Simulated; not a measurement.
## SnGeN₂: consecutive steps of a trajectory

Theory: DFT PBE, scalar-relativistic, plane waves, PAW. Cutoff 420 eV, shifted (0.5, 0.5, 0.5 steps) 2×2×2 k-points, Fermi–Dirac smearing of 0.039 eV. The mesh is coarse. No spin polarisation.

16 atoms, starting at 1.01 times the perfect crystal's volume (space group Ima2, the cell as given, not relaxed at this level); Nosé–Hoover thermostat at 450 K, fixed cell; 30 steps of 8 fs. The run is short and not equilibrated. The time step is too long for these atoms, so the motion is inaccurate.

Positions in Å, velocities in 0.01 Å/fs, forces in eV/Å; dE is the potential energy from the first frame shown.

```xyz
16
Lattice="0.0000 0.0000 -5.1668 5.7222 0.0000 0.0000 0.0000 -7.8297 0.0000" Properties=species:S:1:pos:R:3:v100:R:3:forces:R:3 pbc="T T T" time_fs=80.00 dE_eV=0.0000 T_K=193
Sn    4.1812   -6.8764   -1.5399   -0.1017   -0.1413   -0.0247    0.4980   -0.2250    0.0181
Sn    1.6259   -2.9097   -4.1395    0.0708   -0.0077    0.0693   -0.6971   -0.7539    0.0839
Sn    4.2833   -5.0178   -4.2216    0.1048    0.0286   -0.0308    0.4035    1.0062    0.0418
Sn    1.3722   -0.8966   -1.5709   -0.0592   -0.1049    0.1602   -0.2990    0.1144    0.2481
Ge    4.3556   -2.8945   -1.2631    0.0529    0.0146    0.0566   -0.5135    0.5384    0.1385
Ge    1.3900   -6.7640   -3.8414    0.0757    0.0652    0.0277    0.0374    0.4489    0.8755
Ge    4.2389   -1.0471   -3.8148    0.0273    0.1893    0.0316    0.3748   -0.3487    0.2809
Ge    1.4292   -4.9163   -1.2685   -0.1228    0.1196    0.0524    0.0694   -0.0967    1.2578
N     4.2640   -2.8357   -3.1172    0.7173    0.0954   -0.0172   -0.1425    0.8760   -0.1227
N     1.4051   -6.6232   -0.4708   -0.1085   -0.1760   -0.6370    0.1479   -0.2999   -1.0118
N     4.3136   -1.0535   -0.4565    0.0147    0.1068   -0.0386   -0.1752   -1.3707   -1.5738
N     1.5070   -5.0179   -3.0224    0.0902   -0.1339   -1.0679   -0.0190   -0.7709   -2.5194
N     0.0383   -3.9137   -0.5410   -0.3143    0.6603   -0.4614   -0.3618    0.2466    0.9767
N     2.8323    0.0221   -3.0359   -0.3301   -0.0347    0.2642   -0.3623   -0.0014   -0.1365
N     2.8938   -3.9607   -0.4919   -0.5859   -0.3647    0.0883    0.3988    0.6084    0.2322
N    -0.0836    0.0470   -3.1442    0.2206   -0.2601   -0.4787    0.6406    0.0282    1.2108
16
Lattice="0.0000 0.0000 -5.1668 5.7222 0.0000 0.0000 0.0000 -7.8297 0.0000" Properties=species:S:1:pos:R:3:v100:R:3:forces:R:3 pbc="T T T" time_fs=88.00 dE_eV=-0.1002 T_K=253
Sn    4.1742   -6.8884   -1.5418   -0.0717   -0.1588   -0.0228    0.5056   -0.1720    0.0618
Sn    1.6298   -2.9123   -4.1337    0.0244   -0.0532    0.0770   -0.7752   -0.6161    0.0840
Sn    4.2928   -5.0129   -4.2240    0.1322    0.0952   -0.0268    0.3278    0.9822    0.1087
Sn    1.3666   -0.9048   -1.5572   -0.0820   -0.1003    0.1795   -0.3375    0.1232    0.1856
Ge    4.3577   -2.8910   -1.2580   -0.0434    0.0916    0.0394   -1.3028    0.8801   -0.4882
Ge    1.3963   -6.7568   -3.8355    0.0744    0.0726    0.0324   -0.1045   -0.3489   -0.8051
Ge    4.2427   -1.0332   -3.8110    0.0647    0.1597    0.0301    0.3031   -0.3087   -0.3266
Ge    1.4195   -4.9070   -1.2589   -0.1396    0.1047    0.0590   -0.3103   -0.2481   -1.1657
N     4.3191   -2.8086   -3.1213    0.6041    0.4957   -0.0624   -0.3417    0.5439   -0.0369
N     1.3995   -6.6441   -0.5448   -0.0404   -0.3534   -0.8532    0.1076   -0.3146    0.3095
N     4.3109   -1.0750   -0.4943   -0.1069   -0.5491   -0.6441   -0.2612   -0.9854   -0.5861
N     1.5139   -5.0458   -3.1647    0.0509   -0.1965   -1.5063   -0.1315    0.5618    1.0704
N     0.0048   -3.8547   -0.5569   -0.2008    0.5013    0.0885    0.8022   -0.8879    1.0399
N     2.7975    0.0193   -3.0175   -0.3511   -0.0895    0.0993    0.3241   -0.1905   -0.4820
N     2.8550   -3.9769   -0.4797   -0.2163    0.0495    0.1204    0.9871    0.9123   -0.1273
N    -0.0516    0.0265   -3.1564    0.4647   -0.2410    0.1692    0.2073    0.0688    1.1580
16
Lattice="0.0000 0.0000 -5.1668 5.7222 0.0000 0.0000 0.0000 -7.8297 0.0000" Properties=species:S:1:pos:R:3:v100:R:3:forces:R:3 pbc="T T T" time_fs=96.00 dE_eV=0.0383 T_K=213
Sn    4.1697   -6.9018   -1.5435   -0.0424   -0.1775   -0.0193    0.4471   -0.2477    0.0670
Sn    1.6298   -2.9182   -4.1272   -0.0275   -0.0870    0.0848   -0.8202   -0.3611    0.0798
Sn    4.3044   -5.0026   -4.2259    0.1564    0.1638   -0.0193    0.2848    1.0114    0.1428
Sn    1.3591   -0.9127   -1.5421   -0.1039   -0.1016    0.1949   -0.2501   -0.0700    0.1152
Ge    4.3487   -2.8798   -1.2568   -0.1740    0.1559   -0.0364   -1.0936    0.2603   -0.9397
Ge    1.4019   -6.7524   -3.8363    0.0618   -0.0020   -0.0941   -0.1704   -1.0761   -1.5590
Ge    4.2493   -1.0215   -3.8100    0.1034    0.1420   -0.0415    0.3785   -0.1086   -1.0181
Ge    1.4069   -4.8995   -1.2590   -0.1648    0.0772   -0.0844   -0.0787   -0.3222   -1.5258
N     4.3606   -2.7564   -3.1272    0.4193    0.5809   -0.0099   -0.3848   -0.2929    0.2316
N     1.3986   -6.6798   -0.6073    0.0190   -0.4080   -0.4915    0.1093    0.1577    1.0768
N     4.2965   -1.1413   -0.5595   -0.2449   -0.7174   -0.5620   -0.2208    0.4433    0.9497
N     1.5152   -5.0494   -3.2634   -0.0259    0.3082   -0.5906   -0.1485    1.2646    2.3681
N     0.0062   -3.8335   -0.5268    0.2386   -0.0308    0.5568    0.7908   -1.0691    0.6251
N     2.7762    0.0078   -3.0200   -0.0474   -0.1875   -0.2041    0.8001   -0.1502   -0.6138
N     2.8592   -3.9528   -0.4727    0.2703    0.4329   -0.0548    0.7764    0.4533   -0.5122
N    -0.0092    0.0084   -3.1171    0.4193   -0.1991    0.6415   -0.4201    0.1072    0.5124
16
Lattice="0.0000 0.0000 -5.1668 5.7222 0.0000 0.0000 0.0000 -7.8297 0.0000" Properties=species:S:1:pos:R:3:v100:R:3:forces:R:3 pbc="T T T" time_fs=104.00 dE_eV=-0.0229 T_K=257
Sn    4.1675   -6.9168   -1.5449   -0.0167   -0.1989   -0.0154    0.3701   -0.2463    0.0680
Sn    1.6254   -2.9262   -4.1201   -0.0797   -0.1044    0.0903   -0.7379   -0.0899    0.0111
Sn    4.3179   -4.9867   -4.2271    0.1785    0.2358   -0.0100    0.2459    1.0276    0.1565
Sn    1.3500   -0.9211   -1.5260   -0.1158   -0.1168    0.2045   -0.0170   -0.3014    0.0043
Ge    4.3299   -2.8660   -1.2638   -0.2407    0.1274   -0.1355   -0.0494   -0.8726   -0.8799
Ge    1.4062   -6.7571   -3.8505    0.0505   -0.0842   -0.2351   -0.0731   -0.4481   -1.0055
Ge    4.2593   -1.0105   -3.8177    0.1516    0.1326   -0.1594    0.4604   -0.1439   -1.1461
Ge    1.3932   -4.8946   -1.2724   -0.1435    0.0432   -0.2328    0.5625   -0.3493   -1.1826
N     4.3862   -2.7157   -3.1229    0.2352    0.2698    0.1315   -0.3177   -0.8810    0.2753
N     1.4026   -6.7094   -0.6234    0.0873   -0.1726    0.1247    0.1331    0.7272    1.1794
N     4.2717   -1.1898   -0.5842   -0.3269   -0.1086    0.1574   -0.0473    1.8099    1.6833
N     1.5098   -4.9965   -3.2592   -0.1222    0.6295    0.6150   -0.1935   -0.1472    2.0076
N     0.0430   -3.8596   -0.4678    0.3941   -0.4049    0.7212   -0.2591   -0.2667   -0.0948
N     2.7900   -0.0107   -3.0501    0.3278   -0.1865   -0.4806    0.5472    0.1732   -0.3545
N     2.8983   -3.9077   -0.4884    0.4943    0.4672   -0.3126   -0.0029   -0.3757   -0.4046
N     0.0155   -0.0054   -3.0537    0.1405   -0.0676    0.7147   -0.6213    0.3842   -0.3174
16
Lattice="0.0000 0.0000 -5.1668 5.7222 0.0000 0.0000 0.0000 -7.8297 0.0000" Properties=species:S:1:pos:R:3:v100:R:3:forces:R:3 pbc="T T T" time_fs=112.00 dE_eV=-0.2018 T_K=342
Sn    4.1671   -6.9336   -1.5460    0.0039   -0.2118   -0.0101    0.2682    0.0149    0.1046
Sn    1.6170   -2.9349   -4.1128   -0.1253   -0.1115    0.0908   -0.5817   -0.0405   -0.0676
Sn    4.3330   -4.9649   -4.2275    0.1963    0.3044    0.0006    0.1532    0.8648    0.1723
Sn    1.3406   -0.9313   -1.5094   -0.1129   -0.1356    0.2050    0.1969   -0.1762   -0.1543
Ge    4.3102   -2.8594   -1.2785   -0.2122    0.0692   -0.1914    0.6976   -0.2721   -0.0934
Ge    1.4099   -6.7658   -3.8739    0.0514   -0.1043   -0.2820    0.0648    0.1161    0.2484
Ge    4.2735   -1.0003   -3.8354    0.2114    0.1042   -0.2468    0.5753   -0.4475   -0.3998
Ge    1.3839   -4.8926   -1.2963   -0.0697    0.0076   -0.3041    0.8802   -0.3346   -0.0285
N     4.3982   -2.7132   -3.1062    0.0841   -0.1215    0.1633   -0.2459   -0.5466   -0.1738
N     1.4126   -6.7074   -0.5873    0.1561    0.2583    0.5941    0.1054    0.8333    0.4910
N     4.2442   -1.1587   -0.5343   -0.2912    0.6182    0.7676    0.2064    0.8049    0.4885
N     1.4956   -4.9487   -3.1651   -0.2262    0.2351    1.2910   -0.1676   -1.3257    0.3567
N     0.0693   -3.8983   -0.4114    0.1376   -0.3672    0.5544   -0.6974    0.4404   -0.5714
N     2.8286   -0.0220   -3.0969    0.4285   -0.0029   -0.5256   -0.2174    0.5023    0.2389
N     2.9383   -3.8781   -0.5227    0.2578    0.1152   -0.3734   -0.8914   -0.9302    0.2162
N     0.0132   -0.0024   -3.0028   -0.1258    0.1765    0.4141   -0.3467    0.4967   -0.8277
16
Lattice="0.0000 0.0000 -5.1668 5.7222 0.0000 0.0000 0.0000 -7.8297 0.0000" Properties=species:S:1:pos:R:3:v100:R:3:forces:R:3 pbc="T T T" time_fs=120.00 dE_eV=0.0703 T_K=246
Sn    4.1681   -6.9507   -1.5465    0.0173   -0.1994   -0.0026    0.1371    0.5095    0.1295
Sn    1.6053   -2.9440   -4.1056   -0.1631   -0.1255    0.0892   -0.4811   -0.3078   -0.0434
Sn    4.3493   -4.9380   -4.2270    0.2047    0.3558    0.0141   -0.0365    0.4848    0.2380
Sn    1.3319   -0.9428   -1.4932   -0.1005   -0.1346    0.1917    0.2595    0.3003   -0.3935
Ge    4.2960   -2.8550   -1.2944   -0.1398    0.0693   -0.1518    0.7398    0.2452    0.9124
Ge    1.4144   -6.7738   -3.8956    0.0635   -0.0844   -0.1786    0.1386    0.2986    1.7975
Ge    4.2931   -0.9938   -3.8571    0.2753    0.0555   -0.1980    0.5236   -0.5038    1.4135
Ge    1.3820   -4.8934   -1.3210    0.0091   -0.0222   -0.1651    0.6157   -0.2219    2.7452
N     4.3996   -2.7351   -3.0968   -0.0363   -0.2347   -0.0697   -0.1934    0.1503   -0.6762
N     1.4276   -6.6681   -0.5284    0.1930    0.6182    0.5188    0.0141    0.4375   -0.8104
N     4.2251   -1.0909   -0.4615   -0.1514    0.6330    0.3607    0.3196   -0.8028   -2.0124
N     1.4736   -4.9589   -3.0527   -0.2862   -0.5131    0.6039   -0.0292   -1.3797   -2.9299
N     0.0650   -3.9183   -0.3791   -0.1849   -0.0309    0.1601   -0.4716    0.7970   -0.8899
N     2.8585   -0.0112   -3.1342    0.1896    0.2548   -0.2616   -0.6755    0.4233    0.7523
N     2.9395   -3.8892   -0.5481   -0.2494   -0.3131   -0.1604   -0.9506   -0.6168    0.5794
N    -0.0046    0.0229   -2.9875   -0.2004    0.3708   -0.0333    0.0897    0.1863   -0.8123
16
Lattice="0.0000 0.0000 -5.1668 5.7222 0.0000 0.0000 0.0000 -7.8297 0.0000" Properties=species:S:1:pos:R:3:v100:R:3:forces:R:3 pbc="T T T" time_fs=128.00 dE_eV=-0.0297 T_K=292
Sn    4.1698   -6.9655   -1.5464    0.0235   -0.1517    0.0043    0.0405    1.0690    0.0842
Sn    1.5909   -2.9550   -4.0985   -0.1958   -0.1572    0.0888   -0.4108   -0.5789   -0.0249
Sn    4.3657   -4.9080   -4.2252    0.2006    0.3793    0.0355   -0.2182    0.0081    0.4046
Sn    1.3245   -0.9529   -1.4788   -0.0857   -0.1018    0.1626    0.2553    0.7855   -0.6154
Ge    4.2878   -2.8483   -1.3028   -0.0861    0.0794   -0.0510    0.3146   -0.0851    1.0262
Ge    1.4201   -6.7793   -3.9024    0.0783   -0.0546    0.0261    0.1125    0.2896    2.0863
Ge    4.3176   -0.9914   -3.8671    0.3118    0.0183   -0.0440    0.0504   -0.2117    1.5331
Ge    1.3854   -4.8962   -1.3227    0.0583   -0.0400    0.0960    0.2969   -0.1027    2.1840
N     4.3924   -2.7508   -3.1173   -0.1465   -0.0771   -0.4028   -0.1998    0.4333   -0.5152
N     1.4435   -6.6085   -0.5043    0.1807    0.6325   -0.0582   -0.0729   -0.4325   -1.3017
N     4.2200   -1.0574   -0.4766    0.0177    0.0316   -0.7227    0.2990   -1.4053   -1.9071
N     1.4498   -5.0308   -3.0685   -0.3173   -1.0231   -0.8051   -0.0609   -0.4144   -2.1776
N     0.0397   -3.9032   -0.3858   -0.3768    0.4291   -0.4031   -0.2039    0.8582   -1.1455
N     2.8589    0.0188   -3.1388   -0.0873    0.3126    0.1251   -0.3339   -0.2350    0.6564
N     2.8984   -3.9282   -0.5483   -0.5599   -0.3960    0.0842   -0.1466    0.3425    0.3114
N    -0.0188    0.0569   -3.0081   -0.1023    0.3411   -0.4267    0.2776   -0.3207   -0.5988
```

Problem. What is the next frame?

Solution.
```xyz
16
Lattice="0.0000 0.0000 -5.1668 5.7222 0.0000 0.0000 0.0000 -7.8297 0.0000" Properties=species:S:1:pos:R:3:v100:R:3:forces:R:3 pbc="T T T" time_fs=136.00 dE_eV=-0.1635 T_K=367
Sn    4.1718   -6.9750   -1.5458    0.0261   -0.0751    0.0082    0.0274    1.3537    0.0316
Sn    1.5740   -2.9692   -4.0914   -0.2238   -0.2016    0.0880   -0.3322   -0.6841   -0.0498
Sn    4.3814   -4.8773   -4.2213    0.1901    0.3792    0.0640   -0.2163   -0.2282    0.4462
Sn    1.3182   -0.9591   -1.4672   -0.0702   -0.0431    0.1219    0.2666    1.0612   -0.7183
Ge    4.2822   -2.8423   -1.3025   -0.0763    0.0453    0.0061   -0.1009   -0.5781    0.0553
Ge    1.4269   -6.7825   -3.8915    0.0928   -0.0751    0.1513    0.1315   -0.6532    0.2395
Ge    4.3430   -0.9909   -3.8642    0.2892    0.0098    0.0296   -0.5813    0.0467   -0.1455
Ge    1.3913   -4.8998   -1.3057    0.0670   -0.0433    0.1827   -0.1535    0.0556   -0.6007
N     4.3762   -2.7475   -3.1612   -0.2707    0.0910   -0.5104   -0.2373    0.1767    0.1552
N     1.4565   -6.5669   -0.5377    0.1311    0.0661   -0.4681   -0.1177   -1.6469   -0.1687
N     4.2280   -1.0859   -0.5771    0.1757   -0.5874   -1.1198    0.2683   -0.8235    0.5271
N     1.4229   -5.1225   -3.1815   -0.3707   -0.5776   -1.0387   -0.1100    2.0857    1.3912
N     0.0047   -3.8497   -0.4436   -0.4052    0.7622   -0.9806    0.1271    0.3111   -0.9046
N     2.8445    0.0388   -3.1142   -0.1219    0.0140    0.3445    0.2156   -0.8600    0.1245
N     2.8499   -3.9526   -0.5347   -0.4364   -0.0196    0.1466    0.6286    1.0377   -0.0929
N    -0.0210    0.0774   -3.0558    0.0242    0.0764   -0.6817    0.1842   -0.6543   -0.2899
```

Cost: 1 run of about 1.9 core-minutes (earlier runs that led there not counted), on AMD EPYC 9R45 (Zen 5) (shared hosts).